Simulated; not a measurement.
The system is PbO (Litharge).

```xyz
4
Lattice="3.9900 0.0000 0.0000 0.0000 3.9900 0.0000 0.0000 0.0000 5.0100" Properties=species:S:1:pos:R:3 pbc="T T T"
Pb    1.9950    0.0000    3.8076
Pb    0.0000    1.9950    1.2024
O     1.9950    1.9950    0.0000
O     0.0000    0.0000    0.0000
```

Program: an electronic-structure code. Alike in all runs: task band structure; potentials or basis built-in PAW; no spin polarisation; cell as given; k mesh 4 × 4 × 3; smearing fermi-dirac 0.05 eV.

Question: Order these runs on this cell by their band gap on the k mesh, lowest first.
A. level r2SCANh; cutoff (eV) 500
B. level HF; cutoff (eV) 420
C. level PBE0; cutoff (eV) 420

Answer: A (1.95 eV), C (2.46 eV), B (6.96 eV).

Caveats: spin-orbit coupling is left out, which as a rule narrows the gap of such compounds by several tenths of an eV; forces of over 1 eV/Å show positions far from the minimum, so gaps and moduli don't describe the material at rest (some runs).

Wall-clock times with 4 atoms in the input: PBE0 band structure, 8.9 min; r2SCANh band structure, 10 min; HF band structure, 13 min. They ran on 2 threads of Intel Xeon at 2.5 GHz (Skylake/Cascade Lake). Each time covers all that its run computed. The hosts were shared, and the program was a development build.
